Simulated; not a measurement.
# TiO: field gradients against cell size

Reference cell: a structure deposited in the COD, ions relaxed with PBE at fixed cell.

Space group C2/m (No. 12); a = 9.3400, b = 4.1420, c = 5.8550 Å, β = 107.53°.

| site | Wyckoff | site symmetry | x | y | z |
| --- | --- | --- | --- | --- | --- |
| Ti1 | 2c | 2/m | 0.0000 | 0.0000 | 0.5000 |
| Ti2 | 4i | m | 0.3384 | 0.0000 | 0.1740 |
| Ti4 | 4i | m | 0.3514 | 0.0000 | 0.6751 |
| O6 | 4i | m | 0.1716 | 0.0000 | 0.3445 |
| O8 | 4i | m | 0.1730 | 0.0000 | 0.8313 |
| O10 | 2b | 2/m | 0.5000 | 0.0000 | 0.0000 |

One atom of each set is listed; the run and its k-mesh use a cell of 10 atoms with edges of 5.11, 5.11, 5.85 Å.

The numbers come from a DFT calculation (PBE, plane waves and PAW, scalar-relativistic, collinear spin, 420 eV cutoff, Γ-centred 10×10×7 k-points, Fermi–Dirac smearing 0.05 eV). Start moments as typed (μB): 2 on each Ti, none on the rest.

The cell is scaled uniformly, and the ions relax again at each size. Five of the sites with a gradient are followed.

Question: How do the gradients (10²¹ V/m²) respond?

Answer: 

| V/V₀ | Ti1 V_zz (η) | Ti2 V_zz (η) | Ti4 V_zz (η) | O6 V_zz (η) | O8 V_zz (η) |
| --- | --- | --- | --- | --- | --- |
| 0.94 | -6.29 (0.47) | -1.77 (0.27) | -2.70 (0.04) | 1.08 (0.18) | 0.85 (0.49) |
| 0.96 | -6.58 (0.45) | -2.00 (0.23) | -2.98 (0.14) | 1.19 (0.26) | 0.86 (0.29) |
| 0.98 | -6.79 (0.45) | -2.20 (0.20) | -3.24 (0.25) | 1.27 (0.39) | 0.87 (0.08) |
| 1.00 | -6.99 (0.45) | -2.37 (0.17) | -3.48 (0.33) | 1.35 (0.52) | 0.89 (0.13) |
| 1.02 | -7.15 (0.45) | -2.53 (0.15) | -3.71 (0.40) | 1.41 (0.64) | 0.91 (0.32) |
| 1.04 | -7.29 (0.46) | -2.68 (0.13) | -3.92 (0.45) | 1.46 (0.74) | 0.93 (0.50) |
| 1.06 | -7.43 (0.46) | -2.81 (0.11) | -4.12 (0.49) | 1.50 (0.85) | 0.96 (0.67) |

Logarithmic slopes d ln|V_zz|/d ln V over the series: Ti1 1.4, Ti2 3.8, Ti4 3.5, O6 2.7, O8 1.0. Point charges on a uniformly scaled lattice would give −1; atoms that shift within the cell as it changes, and charge that moves in the bonds, make the difference.

The run finds no gap above 0.1 eV (a metal, or nearly one), so the gradients can move by 10 % or more with the k-mesh. Semilocal functionals can leave a metal where correlation in the d or f shell opens a gap in the real compound, and that would change the values at and beside Ti. The start moments die out, and the run ends without spin.

Run times: 7 timed runs behind this (inputs of 10 atoms) took 98 s to 2.3 min of wall time each (median 1.9 min), on 4 threads of Intel Xeon 6975P-C (Granite Rapids). Launch command: `dft run input.yaml --threads 4 --pin off --max-ram 8192MiB --backend cpu --events-out ev --progress --plain --runs-dir out`. The hosts were shared with other jobs. The program was a development build.
